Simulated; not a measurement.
**Sn2Ir (Fm-3m): electronic heat capacity and spin susceptibility from the density of states**

These are results of DFT PBEsol, scalar-relativistic, plane waves, PAW, not measurements.

Cutoff 420 eV; k points 12×12×12 on the computed 3-atom cell (Γ-centred); Gaussian smearing, width 0.10 eV; no spin polarisation.

Relaxed cell: Fm-3m, a = 6.347 Å, b = 6.347 Å, c = 6.347 Å, α = 90.00°, β = 90.00°, γ = 90.00°, 3 atoms in the primitive cell. Whether it is the stable form of this composition wasn't checked.

The density of states at the Fermi level is 1.399 states/eV in the cell of 3 atoms (1 formula unit; both spins, tetrahedra on a 18×18×18 mesh). Averaged over bins of 0.1 eV the density runs from 1.0 to 1.6 states/eV within 0.2 eV of the Fermi level, so the figure hangs on the exact place of that level.

Problem. What Sommerfeld coefficient and Pauli susceptibility does this give?

Solution. Per formula unit N(E_F) = 1.399 states/eV. γ = (π²/3) k_B² N(E_F) N_A = 2.357 mJ/(mol K²) per state/eV, so γ = 3.3 mJ/(mol K²), a mole of formula units. χ_P = μ_B² N(E_F) N_A = 3.23×10⁻⁵ emu/mol per state/eV gives 4.5×10⁻⁵ emu/mol. This is the bare band result: a measured γ of the same phase is as a rule larger by a factor 1 + λ from phonons and spin fluctuations, the spin part of χ is larger by the Stoner factor, and a measured χ also holds orbital and core terms. N(E_F) at one energy is sensitive to the mesh where the density of states has sharp peaks.

Spin-orbit coupling is left out, which matters for the bands of heavy elements.

Cost: 1 run of about 0.78 core-minutes, on Arm Neoverse V1 (shared hosts).